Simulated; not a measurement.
AgSnF6, single run

Input:

```yaml
crystal:
  lattice:
    - [5.159909, 0.0, 0.0]
    - [-2.507623, 4.565112, 0.0]
    - [0.068227, -2.722487, 4.875202]
  atoms:
    - { symbol: F, position: [0.2508, 0.8537, 0.7367] }
    - { symbol: F, position: [0.7492, 0.1463, 0.2633] }
    - { symbol: F, position: [0.5758, 0.4399, 0.7232] }
    - { symbol: F, position: [0.4242, 0.5601, 0.2768] }
    - { symbol: F, position: [0.8644, 0.1243, 0.7376] }
    - { symbol: F, position: [0.1356, 0.8757, 0.2624] }
    - { symbol: Ag, position: [0.0, 0.0, 0.0] }
    - { symbol: Sn, position: [0.5, 0.0, 0.5] }
kpoints:
  mp_grid: { grid: [4, 5, 4], shift: [0.0, 0.5, 0.0] }
magnetization:
  spin_polarized: false
scf:
  occupations: { method: fermi_dirac }
  max_iter: 60
hamiltonian:
  pseudopotentials: { kind: paw }
  xc: pbe
  hubbard: { sites: [{ species: F, l: f, u_eff: 4.0 }] }
basis:
  ecutwfc: 420
output:
  forces: true
  stress: true
  eigenvalues: true
```

The command:

```bash
dft run input.yaml --threads 1 --pin off --max-ram 2560MiB --backend cpu --events-out ev --progress --plain --runs-dir out
```

Origin of the cell: a database entry, scaled a little.

Output:

```
Error: inconsistent input (hamiltonian.hubbard.sites[].l, hamiltonian.hubbard.sites[].shell): the file of F doesn't list 4f, and it can't be added: PBE doesn't bind the shell 4f of the free atom, whose level lies at +1.15 eV. Type an atom or ion with it (hamiltonian.pseudopotentials.projection_atoms), take another file or name another shell
```

Task: Why did it fail?

Result: It holds a U on a shell that isn't there: `hamiltonian.hubbard` typed as { sites: [{ species: F, l: f, u_eff: 4.0 }] }. The program refused the input.

Cost: the run behind this (8 atoms in its input) lasted 0.13 s of wall time on one thread of Arm Neoverse V2. The host was shared with other jobs. The program was a development build.
